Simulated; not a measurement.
Crystal: TlBr.

```
Tl Br
1.0
     3.98000    0.00000    0.00000
     0.00000    3.98000    0.00000
     0.00000    0.00000    3.98000
Tl Br
1 1
Direct
  0.00000 0.00000 0.00000
  0.50000 0.50000 0.50000
```

Base run:

```yaml
Program: an electronic-structure code
Functional: r2SCAN0
Potentials_or_basis: built-in PAW
Cutoff: "500 eV (not typed: the program's choice for these potentials)"
k_mesh: 4 × 4 × 4
Occupations: fermi-dirac, width 0.05 eV
Spin: no spin polarisation
```

Its results: band gap on the k mesh 3.49 eV, direct; pressure 0.5 GPa.

Problem. The run is repeated on the same cell with these changes: functional from r2SCAN0 to PBE0; cutoff from 500 eV (not typed: the program's choice for these potentials) to 420 eV (not typed: the program's choice for these potentials). What comes out?

Solution. Band gap on the k mesh 3.18 eV, direct; pressure 0.9 GPa.

Caveats: spin-orbit coupling is left out, which as a rule narrows the gap of such compounds by several tenths of an eV; the PAW data sets come from PBE, with cores solved anew for the run's functional, which leaves a small shift of forces and pressure; the thresholds are loose for stress.

Wall-clock times with 2 atoms in the input: PBE0 band structure, 3.6 min; r2SCAN0 band structure, 4.5 min. They ran on 2 threads of Intel Xeon at 2.5 GHz (Skylake/Cascade Lake). Each time covers all that its run computed. The hosts were shared with other jobs. The program was a development build.
